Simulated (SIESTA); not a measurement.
Crystal: SiO2.

```
Si O
1.0
     5.06109    0.00000    0.00000
    -2.53054    4.38303    0.00000
     0.00000    0.00000    5.54050
Si O
3 6
Direct
  0.50000 0.00000 0.00000
  0.50000 0.50000 0.33333
  0.00000 0.50000 0.66667
  0.41726 0.20863 0.16667
  0.20863 0.41726 0.50000
  0.79137 0.20863 0.83333
  0.58274 0.79137 0.16667
  0.79137 0.58274 0.50000
  0.20863 0.79137 0.83333
```

The cell comes from a database or a generator and needn't be the stable form of this composition.

* Program: SIESTA 5.4.2
* Task: relaxation of cell and atoms
* Functional: PBE
* Potentials or basis: unnamed-code NC with PseudoDojo 0.4 standard (PBE files)
* Basis: DZP (energy shift 0.003 Ry)
* Grid cutoff: 800 Ry
* Energy shift: 0.003 Ry
* k mesh: 5 × 5 × 4
* Occupations: fermi-dirac, width 0.05 eV
* Spin: no spin polarisation

At the start: pressure 8.3 GPa; volume 13.66 Å³/atom.

Q: Where does the relaxation end?

A: Over 8 steps the energy falls by 20.6 meV/atom and the volume is 14.15 Å³/atom (+3.6 %); space group P6_222 (No. 180, to 0.05 Å).

Step by step:
| step | energy change (eV) | largest force (eV/Å) | pressure (GPa) | volume (Å³) |
| --- | --- | --- | --- | --- |
| 1 | 0.0000 | 0.6223 | 8.32 | 122.90 |
| 2 | -0.0512 | 0.5373 | 7.18 | 123.32 |
| 3 | -0.1685 | 0.1991 | 0.07 | 126.02 |
| 4 | -0.1759 | 0.0603 | 1.24 | 125.60 |
| 5 | -0.1768 | 0.0465 | 1.27 | 125.65 |
| 6 | -0.1840 | 0.0278 | 0.83 | 126.64 |
| 7 | -0.1855 | 0.0273 | 0.25 | 127.23 |
| 8 | -0.1857 | 0.0076 | 0.04 | 127.35 |

Final structure:
```cif
data_structure
_symmetry_space_group_name_H-M 'P 1'
_symmetry_Int_Tables_number 1
_cell_length_a 5.1197
_cell_length_b 5.1197
_cell_length_c 5.6104
_cell_angle_alpha 90.000
_cell_angle_beta 90.000
_cell_angle_gamma 120.000
_cell_volume 127.35
loop_
_atom_site_label
_atom_site_type_symbol
_atom_site_fract_x
_atom_site_fract_y
_atom_site_fract_z
_atom_site_occupancy
Si1 Si 0.50000 0.00000 0.00000 1
Si2 Si 0.50000 0.50000 0.33333 1
Si3 Si 0.00000 0.50000 0.66667 1
O1 O 0.40841 0.20421 0.16667 1
O2 O 0.20421 0.40841 0.50000 1
O3 O 0.79579 0.20421 0.83333 1
O4 O 0.59159 0.79579 0.16667 1
O5 O 0.79579 0.59159 0.50000 1
O6 O 0.20421 0.79579 0.83333 1
```

Caveat: the basis of atomic orbitals isn't converged, which shifts pressures, moduli and gaps.

The PBE cell relaxation behind this (9 atoms in its input) needed 7.1 min (wall time) on one thread of Intel Xeon 6975P-C (Granite Rapids). The host was shared, so the time is rough.
